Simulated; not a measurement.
ScRe2, single point

We look at ScRe2: the coordinates of a database entry, unrelaxed (space group P6_3/mmc), with 12 atoms per cell. Forces or pressure are large there, so the entry is far from the computed equilibrium and may be faulty or of a sample under other conditions. Source: COD entry 1522214, which need not be the ambient phase.

All numbers below come from a development build ahead of 0.2.0, DFT, PBE, PAW, plane waves, scalar-relativistic.

The input:

```yaml
crystal:
  lattice:
    - [5.27100004, 0.0, 0.0]
    - [-2.63550002, 4.56481994, 0.0]
    - [0.0, 0.0, 8.592]
  atoms:
    - { symbol: Re, position: [0.0, 0.0, 0.0] }
    - { symbol: Re, position: [0.0, 0.0, 0.5] }
    - { symbol: Sc, position: [0.33333333, 0.66666667, 0.063] }
    - { symbol: Sc, position: [0.66666667, 0.33333333, 0.563] }
    - { symbol: Sc, position: [0.33333333, 0.66666667, 0.437] }
    - { symbol: Sc, position: [0.66666667, 0.33333333, 0.937] }
    - { symbol: Re, position: [0.833, 0.666, 0.25] }
    - { symbol: Re, position: [0.167, 0.833, 0.75] }
    - { symbol: Re, position: [0.334, 0.167, 0.25] }
    - { symbol: Re, position: [0.167, 0.334, 0.75] }
    - { symbol: Re, position: [0.833, 0.167, 0.25] }
    - { symbol: Re, position: [0.666, 0.833, 0.75] }
hamiltonian:
  xc: pbe
  pseudopotentials: { kind: paw }
basis:
  ecutwfc: 420
kpoints:
  mp_grid: { grid: [5, 5, 3] }
scf:
  occupations: { method: fermi_dirac, width: 0.1 }
  lower_state_search: "off"
  algorithm: density_mixing
  max_iter: 70
  mixing: { algorithm: anderson, ndim: 8, beta: 0.05, preconditioner: none }
output:
  forces: true
  stress: true
```

Launched as:
```sh
dft run input.yaml --threads 2 --pin off --max-ram 5120MiB --backend cpu --events-out ev --progress --plain --runs-dir out
```

What the program printed (shortened):

```
Pseudopotentials: kind: paw
Pseudopotential: Re, paw, valence charge 15, recommended cutoff 420 eV (normal), Re.paw
Pseudopotential: Sc, paw, valence charge 11, recommended cutoff 420 eV (normal), Sc.paw
Functional definition: PBE
Crystal: 12 atoms, lattice volume = 206.734 Å³
Basis set: ecut = 420 eV, 4031 PW (Γ), exchange–correlation on 72×72×120 points (8 copies of the dense FFT grid, shifted against one another)
Bands: 99, of which v1, the nominal top of the filled ones, is band 82 counted from 1 (81 counted from 0)
Symmetry: 24 space group operations
Space group: P63/mmc (ITA 194), of the structure as read, at distance tolerance 5.9e-5 Å
k-points: 10 of 75
Non-local potential: Re, projectors of the file, l = 0: 3, l = 1: 2, l = 2: 2, l = 3: 1
Non-local potential: Sc, projectors of the file, l = 0: 3, l = 1: 2, l = 2: 3, l = 3: 1
Initial density: superposition of atomic densities (neutral atoms: chi_scale 0, normalization atom), corrected by the library's trained network
Initial wavefunctions: pseudopotential atomic-orbital guess
Functional: x = pbe(κ = 0.804, μ = 0.2195149727645171), c = pbe(β = 0.06672455060314922)
SCF iter   1: F=—  HF=-95491.895239 eV  |F-HF|=—  |Δ(HF+E_count)|=         —  Δρ=7.80e-3  dr2=3.27e-1  ethr=1.77e-3  ⟨swp⟩=4.7  Hψ=3222  notcnv=0
SCF iter   2: F=—  HF=-95491.872754 eV  |F-HF|=—  |Δ(HF+E_count)|=   2.25e-2  Δρ=5.72e-3  dr2=1.44e-1  ethr=2.00e-4  ⟨swp⟩=1.0  Hψ=1140  notcnv=0  κ⁻¹=1.0e0(r=1)
SCF iter   3: F=—  HF=-95491.854690 eV  |F-HF|=—  |Δ(HF+E_count)|=   1.81e-2  Δρ=3.79e-3  dr2=2.23e-2  ethr=8.77e-5  ⟨swp⟩=2.0  Hψ=1154  notcnv=0  κ⁻¹=4.5e-4(r=2)
SCF iter   4: F=—  HF=-95491.851730 eV  |F-HF|=—  |Δ(HF+E_count)|=   2.96e-3  Δρ=3.08e-3  dr2=1.21e-2  ethr=1.36e-5  ⟨swp⟩=1.0  Hψ=990  notcnv=0  κ⁻¹=1.0e-4(r=3)
SCF iter   5: F=—  HF=-95491.849053 eV  |F-HF|=—  |Δ(HF+E_count)|=   2.68e-3  Δρ=1.66e-3  dr2=3.56e-3  ethr=7.41e-6  ⟨swp⟩=2.0  Hψ=1307  notcnv=0  κ⁻¹=9.9e-6(r=4)
SCF iter   6: F=—  HF=-95491.848787 eV  |F-HF|=—  |Δ(HF+E_count)|=   2.66e-4  Δρ=1.03e-3  dr2=9.38e-4  ethr=2.17e-6  ⟨swp⟩=2.0  Hψ=1232  notcnv=0  κ⁻¹=5.4e-7(r=5)
SCF iter   7: F=—  HF=-95491.848798 eV  |F-HF|=—  |Δ(HF+E_count)|=   1.06e-5  Δρ=5.39e-4  dr2=2.75e-4  ethr=5.72e-7  ⟨swp⟩=2.0  Hψ=1189  notcnv=0  κ⁻¹=1.8e-7(r=6)
SCF iter   8: F=—  HF=-95491.848799 eV  |F-HF|=—  |Δ(HF+E_count)|=   1.40e-6  Δρ=3.32e-4  dr2=9.56e-5  ethr=1.68e-7  ⟨swp⟩=2.0  Hψ=1317  notcnv=0  κ⁻¹=1.8e-7(r=7)
SCF iter   9: F=—  HF=-95491.849133 eV  |F-HF|=—  |Δ(HF+E_count)|=   3.34e-4  Δρ=7.26e-5  dr2=8.12e-6  ethr=5.83e-8  ⟨swp⟩=2.0  Hψ=1508  notcnv=0  κ⁻¹=1.9e-8(r=7)
SCF iter  10: F=—  HF=-95491.849134 eV  |F-HF|=—  |Δ(HF+E_count)|=   3.95e-7  Δρ=6.31e-5  dr2=5.90e-6  ethr=4.95e-9  ⟨swp⟩=2.0  Hψ=1442  notcnv=0  κ⁻¹=2.1e-7(r=7)
SCF iter  11: F=—  HF=-95491.849132 eV  |F-HF|=—  |Δ(HF+E_count)|=   1.41e-6  Δρ=1.70e-5  dr2=2.57e-7  ethr=3.60e-9  ⟨swp⟩=2.0  Hψ=1447  notcnv=0  κ⁻¹=1.4e-8(r=7)
SCF iter  12: F=—  HF=-95491.849132 eV  |F-HF|=—  |Δ(HF+E_count)|=   2.69e-8  Δρ=1.31e-5  dr2=1.88e-7  ethr=6.10e-11  ⟨swp⟩=3.3  Hψ=2684  notcnv=0  κ⁻¹=3.9e-6(r=7)
SCF iter  13: F=-95491.849132 eV  HF=-95491.849132 eV  |F-HF|=5.38e-10  |Δ(HF+E_count)|=   1.30e-8  Δρ=2.71e-6  dr2=6.48e-9  ethr=6.10e-11  ⟨swp⟩=2.0  Hψ=3286  notcnv=0
SCF 1 converged in 13 iterations: F = -95491.849132 eV  dr2 = 6.48e-9
  greatest PAW one-centre occupation: 1.000 electrons in one spin orbital (limit 2), on the Re atom at site 10 (counted from 0), in its partial waves of l = 0
SCF converged after 13 iterations
Stability not checked: this state was not tested for a lower state beside it, because the mixer in use, unlike msr1, does not test its closes by its own steps (another_mixer; see scf.mixing.algorithm and scf.lower_state_search)
Free energy (F): -95491.849132 eV
Harris-Foulkes:  -95491.849132 eV  (|F-HF|=5.38e-10)
Internal energy: -95491.576411 eV  (E = F + TS)
E sigma→0 (E₀):  -95491.712772 eV
Entropy (-TS):   -0.272722 eV (-22.727 meV/atom)
Fermi energy:    18.143351 eV
--- Per-component energies (eV) ---
  E_band       = -1570.752458
  E_kinetic    = 5368.560349
  E_local      = -11014.535894  (includes V_loc(G=0)·N_el)
  E_nonlocal   = 717.337474
  E_hartree    = 3959.506059
  E_xc         = -3649.582127
  E_vxc        = -2949.705236  (∫ρ·V_xc dr)
  E_paw        = -73093.194620  (= ΣΔE_a)
  E_vpaw       = -1611.417332  (= ΣTr[D̂ρ^β])
  E_aug_tail   = -0.000525  (compensation charges beyond the density's cutoff)
  E_ewald      = -17779.667125
  E_smearing   = -0.272722  (= −TS)
  E_closure    = 0.000000  (closes the sum)
  Σ components = -95491.849132   (vs F -95491.849132, Δ=0.00e0)
--- Forces (eV/Å), atoms counted from 1 ---
  atom   1  Re     0.00000000     0.00000000     0.00000000
  atom   2  Re    -0.00000000    -0.00000000    -0.00000000
  atom   3  Sc     0.00000000     0.00000000    -0.13269075
  atom   4  Sc    -0.00000000    -0.00000000    -0.13269075
  atom   5  Sc     0.00000000     0.00000000     0.13269075
  atom   6  Sc    -0.00000000    -0.00000000     0.13269075
  atom   7  Re     0.00000000    -1.72809744     0.00000000
  atom   8  Re     1.49657629    -0.86404872     0.00000000
  atom   9  Re     1.49657629     0.86404872     0.00000000
  atom  10  Re     0.00000000     1.72809744     0.00000000
  atom  11  Re    -1.49657629     0.86404872     0.00000000
  atom  12  Re    -1.49657629    -0.86404872     0.00000000
  max |Σ_I F_I| component: 2.22e-16 eV/Å
--- Stress (GPa, compression-positive) ---
        1.585668       0.000000       0.000000
        0.000000       1.585668       0.000000
        0.000000       0.000000       3.315452
  P = ⅓ Tr σ = 2.1623 GPa (21.623 kbar)
```

The run took 12 s on 2 threads of Arm Neoverse V1, with other jobs on the host, peak memory 0.6 GiB.
